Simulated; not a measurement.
# As₃Ir: As-75 nuclear quadrupole resonance

Cell: a Materials Project structure (computed, not necessarily an observed phase).

```cif
data_As3Ir
_symmetry_space_group_name_H-M 'Im-3'
_symmetry_Int_Tables_number 204
_cell_length_a 8.5186
_cell_length_b 8.5186
_cell_length_c 8.5186
_cell_angle_alpha 90.000
_cell_angle_beta 90.000
_cell_angle_gamma 90.000
loop_
_atom_site_label
_atom_site_type_symbol
_atom_site_symmetry_multiplicity
_atom_site_Wyckoff_symbol
_atom_site_fract_x
_atom_site_fract_y
_atom_site_fract_z
As As 24 g 0.3479 0.1451 0.0000
Ir Ir 8 c 0.2500 0.2500 0.2500
```

One atom of each set is listed; the run and its k-mesh use a cell of 16 atoms with edges of 7.38, 7.38, 7.38 Å.

Method: Kohn–Sham DFT, PBE, plane waves and PAW, scalar-relativistic, 420 eV cutoff, Γ-centred 5×5×5 k-points, Fermi–Dirac smearing 0.05 eV.

As-75: I = 3/2, Q = 311.0 mb (year-2017 value). Static lattice, zero field.

Question: Predict the zero-field As-75 lines of each site.

Answer: For I = 3/2 there is one line, ν = (|C_Q|/2)(1 + η²/3)^½.

| site | atoms | V_zz (10²¹ V/m²) | C_Q (MHz) | η | line frequencies (MHz) |
| --- | --- | --- | --- | --- | --- |
| As | 12 | -13.04 | -98.1 | 0.66 | 52.5 |

The structure holds As–As bonds (2.47 Å).

Without spin–orbit coupling the gradients at and beside Ir can be off by some per cent, at some sites by more. With a gap of 0.14 eV under a smearing of 0.05 eV the band edges are partly filled, so small gradients can hang on the smearing and the k-mesh.

The run behind this (16 atoms in its input) took 40 s on one thread of Arm Neoverse V2. The command was `dft run input.yaml --threads 1 --pin off --max-ram 2560MiB --backend cpu --events-out ev --progress --plain --runs-dir out`. The host was shared, so the time is rough. The program was a development build.
